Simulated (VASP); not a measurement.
Runs of VASP 6.6.1 on Sn2Ir. Symmetry: Fm-3m, No. 225, cubic system. Conventional cell: a = 6.338 Å, b = 6.338 Å, c = 6.338 Å, α = 90.00°, β = 90.00°, γ = 90.00°. Ir (site symmetry m-3m) is surrounded by 8 Sn at 2.74 Å. Around Sn (site symmetry -43m) lie 4 Ir at 2.74 Å. 

```csv
task,level,cell,cutoff (eV),smearing,gap on the mesh (eV),pressure (GPa),relaxed volume (Å³/atom)
band structure,AM05,as given,520,fermi-dirac 0.05 eV,-,-0.3,-
relaxation of cell and atoms,PW91,relaxed,600,fermi-dirac 0.05 eV,none,0.0,(a)
single point,PBE,as given,520,gaussian 0.011 eV,none,5.2,-
relaxation of cell and atoms,AM05,relaxed,600,fermi-dirac 0.05 eV,none,0.0,21.18
```

Alike in all rows: potentials or basis VASP PAW PBE potentials, release 64 (Ir, Sn_d); no spin polarisation; k mesh 7 × 7 × 7.

Task: Estimate the missing entries.

Result: (a) 22.29.

Caveats: the PAW data sets were made with another functional, which shifts forces and pressure a little (some runs); spin-orbit coupling is left out, which moves the levels of the heavy elements (some runs).

A k mesh can miss the band edges, and the runs leave out spin-orbit coupling on Ir, Sn.

A gap of «none» marks a metal or a gap under the smearing width.

Wall time of the runs with 3 atoms in the input: PBE single point, 14 s; PW91 cell relaxation, 43 s; AM05 cell relaxation, 58 s; AM05 band structure, 90 s. They ran on one MPI rank of Intel Xeon 6975P-C (Granite Rapids). Launch command: `mpirun -np 1 vasp_std > vasp.out`. This isn't a like-for-like benchmark. The hosts were shared with other jobs, which can slow a run.
